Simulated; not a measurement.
Computed properties of CaCl₂ (P4_2/mnm)

All numbers come from an electronic-structure code. Calculated for a static, non-magnetic cell.

Structure: CaCl₂ (P4_2/mnm) from a database structure, at its r2SCAN minimum. Space group P4_2/mnm (No. 136), tetragonal; a = 6.405 Å, c = 4.164 Å in the conventional setting, 28.48 Å³ an atom. Around Ca lie 6 Cl at 2.74 Å; around Cl lie 3 Ca at 2.74 Å.

```
Ca Cl
1.0
     6.40524    0.00000    0.00000
     0.00000    6.40524    0.00000
     0.00000    0.00000    4.16439
Ca Cl
2 4
Direct
  0.50000 0.50000 0.50000
  0.00000 0.00000 0.00000
  0.69708 0.69708 0.00000
  0.80292 0.19708 0.50000
  0.30292 0.30292 0.00000
  0.19708 0.80292 0.50000
```

Relaxed lattice by functional, symmetry kept:
```csv
functional,k mesh,a (Å),c (Å),volume (Å³/atom)
PBE,4×4×6,6.453,4.200,29.15
r2SCAN,4×4×6,6.405,4.164,28.48
PBEsol,4×4×6,6.346,4.132,27.74
LDA,4×4×6,6.238,4.066,26.37
```

On this one geometry the levels give:

| level | k mesh | gap (eV) | kind | edges | least direct gap (eV) | rough cost |
| --- | --- | --- | --- | --- | --- | --- |
| LDA | 4×4×6 | 5.04 | direct | Γ | 5.04 | 8 core-seconds |
| PBE | 4×4×6 | 5.33 | direct | Γ | 5.33 | 18 core-seconds |
| r2SCAN | 4×4×6 | 5.92 | direct | Γ | 5.92 | 15 core-seconds |

PBE: smearing of 0.02 eV; the others have fixed occupations.
Wave cutoffs: 420 eV, 500 eV (r2SCAN). Set aside, since their points miss a band edge that the other levels read or their mesh is too coarse: HSE06, DDH-PBE0, PBE0, LC-ωPBE.
Costs come from shared machines and give only the order; PBE's includes the band path. The runs had 2 threads of AMD EPYC 7R13 Processor (Zen 3), with other jobs on the host.

The r2SCAN gap is direct at Γ: 5.92 eV.

Among these functionals the gap stays direct.

r2SCAN (ground state on 4×4×6): The clamped-ion dielectric constant comes out as 2.61 along x and y, 2.70 along z. Born charges, averaged over directions: Ca +2.36, Cl -1.18 e. PBE (ground state on 4×4×6): ε∞: 2.73 along x and y, 2.83 along z. Born charges, averaged over directions: Ca +2.40, Cl -1.20 e.

On the PBEsol cell (a = 6.346 Å, c = 4.132 Å), with PBEsol: One optical level at Γ is imaginary (13i cm⁻¹, printed negative), so this structure is unstable at this level. ε∞: 2.81 along x and y, 2.91 along z. Born charges, averaged over directions: Ca +2.39, Cl -1.20 e.
